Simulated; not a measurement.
MgS: the effect of functional

MgS:

```
S Mg
1.0
     0.00000    2.81411    2.81411
     2.81411    0.00000    2.81411
     2.81411    2.81411    0.00000
S Mg
1 1
Direct
  0.25000 0.25000 0.25000
  0.00000 0.00000 0.00000
```

The cell comes from a database or a generator and needn't be the stable form of this composition.

The cell isn't the ideal one: volume scaled by 0.98.

Alike in all runs:

```yaml
Program: an electronic-structure code
Task: single point
Potentials_or_basis: all-electron LAPW, scalar-relativistic
Basis_error_allowed: 0.001 eV/atom
k_mesh: 8 × 8 × 8
Occupations: fermi-dirac, width 0.05 eV
Spin: no spin polarisation
```

```tsv
functional	cutoff	gap on the mesh (eV)	pressure (GPa)
LDA	212 eV (chosen from the basis error)	3.27	-1.1
PBEsol	211 eV (chosen from the basis error)	?	?
r2SCAN	211 eV (chosen from the basis error)	4.24	1.1
```

Problem. What does the run with functional PBEsol give?

Solution. gap on the mesh 3.38 eV; pressure 0.7 GPa.

A k mesh can miss the band edges.

Wall times with 2 atoms in the input: LDA single point, 17 s; PBEsol single point, 21 s; r2SCAN single point, 22 s. They ran on one thread of Intel Xeon at 2.5 GHz (Skylake/Cascade Lake). Each time covers all that its run computed. The hosts were shared, so the times are rough. The program was a development build.
